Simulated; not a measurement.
Strain response of MnAl

Level of theory: DFT PBEsol, scalar-relativistic, plane waves, PAW. (420 eV cutoff, 14×14×14 k-mesh, Gaussian smearing of 0.10 eV, collinear spin)

Reference structure (relaxed):

```yaml
crystal:
  lattice:
    - [2.91423, 0.00000, 0.00000]
    - [0.00000, 2.91423, 0.00000]
    - [0.00000, 0.00000, 2.91423]
  atoms:
    - { symbol: Mn, position: [0.50000, 0.50000, 0.50000] }
    - { symbol: Al, position: [0.00000, 0.00000, 0.00000] }
```

Deformation: all cell vectors scaled alike, the atoms relaxed, all within the symmetry that the strain leaves. Energies are extrapolated to zero smearing. Stress is positive in compression, on the Cartesian axes of the cell above.

| strain (%) | ΔE (meV/atom) | a (Å) | b (Å) | c (Å) | σxx (GPa) | σyy (GPa) | σzz (GPa) | moment (μB/cell) |
| --- | --- | --- | --- | --- | --- | --- | --- | --- |
| -3.0 | 57.1 | 2.827 | 2.827 | 2.827 | 18.18 | 18.18 | 18.18 | 1.76 |
| -2.0 | 24.9 | 2.856 | 2.856 | 2.856 | 11.34 | 11.34 | 11.34 | 1.80 |
| -1.0 | 6.1 | 2.885 | 2.885 | 2.885 | 5.34 | 5.34 | 5.34 | 1.84 |
| +0.0 | 0.0 | 2.914 | 2.914 | 2.914 | -0.01 | -0.01 | -0.01 | 1.87 |
| +1.0 | ? | 2.943 | 2.943 | 2.943 | ? | ? | ? | ? |
| +2.0 | 22.1 | 2.973 | 2.973 | 2.973 | -8.77 | -8.77 | -8.77 | 1.90 |
| +3.0 | ? | 3.002 | 3.002 | 3.002 | ? | ? | ? | ? |

Task: Fill in the row at +1.0 %.

Result: ΔE 5.7 meV/atom; σxx -4.74 GPa; σyy -4.74 GPa; σzz -4.74 GPa; moment 1.88 μB/cell.

Task: Fill in the row at +3.0 %.

Result: ΔE 47.7 meV/atom; σxx -12.05 GPa; σyy -12.05 GPa; σzz -12.05 GPa; moment 1.94 μB/cell.

Run times: 7 of the runs behind this (PBEsol single point; inputs of 2 atoms) needed 5.3 to 6.8 s of wall time each (median 5.5 s), on one thread (processor not recorded). The program was a development build.
